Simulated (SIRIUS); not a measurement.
Runs of SIRIUS 7.10.0 on AlAs. Symmetry: Fm-3m, No. 225, cubic system. Conventional cell: a = 5.297 Å, b = 5.297 Å, c = 5.297 Å, α = 90.00°, β = 90.00°, γ = 90.00°. As (site symmetry m-3m) is surrounded by 6 Al at 2.65 Å. Around Al (site symmetry m-3m) lie 6 As at 2.65 Å. Measurements of this composition are mostly on another form, of space group No. 216.

```csv
potentials or basis,cutoff (eV),radial cutoff for the potentials' integrals,gap on the mesh (eV),pressure (GPa)
SG15 1.2 PBE (norm-conserving),1152,6.5 bohr,none,0.3
SPMS 1.0 PBE (norm-conserving),1152,6.5 bohr,none,0.1
PseudoDojo 0.5 PBE standard (scalar relativistic),1152,6.5 bohr,none,0.1
GBRV 1.5 PBE (ultrasoft),557,-,none,0.5
"in-house norm-conserving set, PBE (scalar relativistic)",1152,6.5 bohr,none,(a)
PseudoDojo 0.4.1 PBE standard (scalar relativistic),1152,6.5 bohr,none,0.1
JTH 2.0 PBE (PAW),557,-,none,0.1
```

Alike in all rows: task single point; level PBE; no spin polarisation; cell as given; k mesh 9 × 9 × 9; smearing fermi-dirac 0.05 eV.

Q: Fill in the values left out.

A: (a) 0.2.

A k mesh can miss the band edges, and the runs leave out spin-orbit coupling on As.

A gap of «none» marks a metal or a gap under the smearing width.

The runs don't all hold the same shells in valence.

Timing: 7 timed runs behind this (PBE single point; inputs of 2 atoms) took 12 to 37 s of wall time each (median 37 s), on one thread of Arm Neoverse V2. The hosts were shared, so the times are rough.
